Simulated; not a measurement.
A calculation with the unnamed code. Plane-wave DFT: an element X is put into a periodic supercell of the crystal below and the atoms relax. X is one of the candidates, and is told by the neutral defect's formation energy over the elements (uncorrected), its moments where the run had spin, and its relaxed neighbours, eight at most.

```
cell
1.0
     3.1138    0.0000    0.0000
    -1.5569    2.6966    0.0000
     0.0000    0.0000    4.9836
Al N
2 2
Direct
  0.6667 0.3333 0.4990
  0.3333 0.6667 0.9990
  0.6667 0.3333 0.8810
  0.3333 0.6667 0.3810
```

- host atoms in supercell: 36
- functional: PBEsol
- wave cutoff: 420 eV
- k mesh: 2, 2, 2
- k shift: 0.5, 0.5, 0.5 mesh steps
- gaussian smearing: 0.02 eV
- start displacement: 0 angstrom
- electrons started on: no chosen atoms
- candidate elements: Sr, Y, La, Eu, Gd, Yb
- found formation energy: 3.209 eV
- found largest move from host sites: 0.545 angstrom

| supercell vector | supercell times a (host cell vectors) | supercell times b (host cell vectors) | supercell times c (host cell vectors) |
| --- | --- | --- | --- |
| A | -2 | -1 | -1 |
| B | 1 | 2 | -1 |
| C | 1 | -1 | -1 |

```tsv
change element	change kind	change place a (host cell vectors)	change place b (host cell vectors)	change place c (host cell vectors)
X	on Al	0.6667	1.3333	-1.501
```

| found neighbour element | found neighbour distance (angstrom) |
| --- | --- |
| N | 2.245 |
| N | 2.245 |
| N | 2.245 |
| N | 2.323 |

Which element is X?

La.

Caveats: the atoms kept the symmetry of the start, so a distorted state could lie lower; the supercell is small.

Time and hardware: 4 timed runs behind this (inputs of 4 to 36 atoms) took 1.1 to 20 s of wall time each, on 8 threads of Arm Neoverse V1. For example: PBEsol single point (36 atoms), 2.4 s; PBEsol cell relaxation (4 atoms), 3 s; PBEsol relaxation (36 atoms), 20 s. Launch command: `dft run input.yaml --threads 8 --pin off --max-ram 16384MiB --backend cpu --events-out ev --progress --plain --runs-dir out`. This isn't a like-for-like benchmark. The machines were shared with other jobs. The program was a development build.
